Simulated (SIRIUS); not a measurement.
**Al2O3 under changes of volume**

One of the cells (9.000 Å³/atom); the others are scaled copies at fixed shape and fractional positions:

```
CELL_PARAMETERS angstrom
1.50084 0.86651 5.76671
-1.50084 0.86651 5.76671
0.00000 -1.73302 5.76671
ATOMIC_POSITIONS crystal
Al 0.30674 0.30674 0.30674
Al 0.80706 0.80706 0.80706
O 0.19349 0.19349 0.19349
O 0.41788 0.41788 0.41788
O 0.97183 0.97183 0.97183
```

Measurements of this composition are mostly on another form, of space group No. 167.

```yaml
Program: SIRIUS 7.12.0
Functional: PBEsol
Potentials_or_basis: all-electron FP-LAPW
Cutoff: 424 eV
Basis: apw+lo standard
k_mesh: 6 × 6 × 6
Occupations: fermi-dirac, width 0.05 eV
Spin: no spin polarisation
```

```csv
volume (Å³/atom),energy over the lowest point (meV/atom),gap on the mesh (eV)
8.460,35.34,4.74
8.640,17.47,4.55
8.820,6.12,4.37
9.000,?,?
9.180,0.00,4.02
9.360,4.41,3.85
9.539,13.10,3.69
```

**Question.** What does the run at 9.000 Å³/atom give?

**Answer.** Energy over the lowest point 0.40 meV/atom; gap on the mesh 4.19 eV.

Worked out: A Birch-Murnaghan fit of order 3 (a polynomial in V^(-2/3)) to the other rows has its minimum at 9.10 Å³/atom with B0 = V·E''(V) = 224 GPa and B' = 3.8 at fixed shape and positions, which overstates the stiffness. It gives 0.41 meV/atom at 9.000 Å³/atom, against the run's 0.40. A straight line through the other rows of the gap, of slope -8.75 eV per unit of ln V (its deformation potential), gives 4.20 eV, against the run's 4.19.

Energies are extrapolated to zero smearing.

A mesh can miss the band edges.

Timing: 7 timed runs behind this (PBEsol equation of state; inputs of 5 atoms) took 2.9 to 3.9 min of wall time each (median 3.1 min), on 2 threads of Intel Xeon 6975P-C (Granite Rapids). The hosts were shared with other jobs, which can slow a run.
